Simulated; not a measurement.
A run of the program is set up as follows.

File input:

```
crystal:
  lattice:
    - [3.146767, 0.0, 0.0]
    - [0.0, 3.146767, 0.0]
    - [0.0, 0.0, 4.4577]
  atoms:
    - { symbol: Ta, position: [0.5, 0.5, 0.5] }
    - { symbol: Ta, position: [0.0, 0.0, 0.0] }
    - { symbol: "N", position: [0.5, 0.5, 0.0] }
    - { symbol: C, position: [0.0, 0.0, 0.5] }
hamiltonian:
  xc: pbe0
  pseudopotentials: { kind: paw }
kpoints:
  mp_grid: { grid: [6, 6, 4] }
scf:
  occupations: { method: fermi_dirac, width: 0.05 }
output:
  forces: true
  stress: true
  eigenvalues: true
```

**Question.** Predict the band gap on the k mesh.

**Answer.** None (metal or under the smearing width).

**Question.** Predict the pressure.

**Answer.** -8.9 GPa.

Stress tensor (GPa, compression positive):
```
 -7.20   0.00   0.00
  0.00  -7.20   0.00
  0.00   0.00 -12.25
```

Caveat: the pressure holds a Pulay correction of +0.3 GPa for the finite cutoff; the PAW data sets come from PBE, with cores solved anew for the run's functional, which leaves a small shift of forces and pressure; the thresholds are loose for stress. Spin-orbit coupling is left out, which matters for the levels of Ta.

Time and hardware: the PBE0 single point behind this (4 atoms in its input) took 29 s (wall time) on one NVIDIA H100 GPU, with 2 threads of AMD EPYC 7R13 (Zen 3). The host was shared, so the time is rough. The program was a development build.
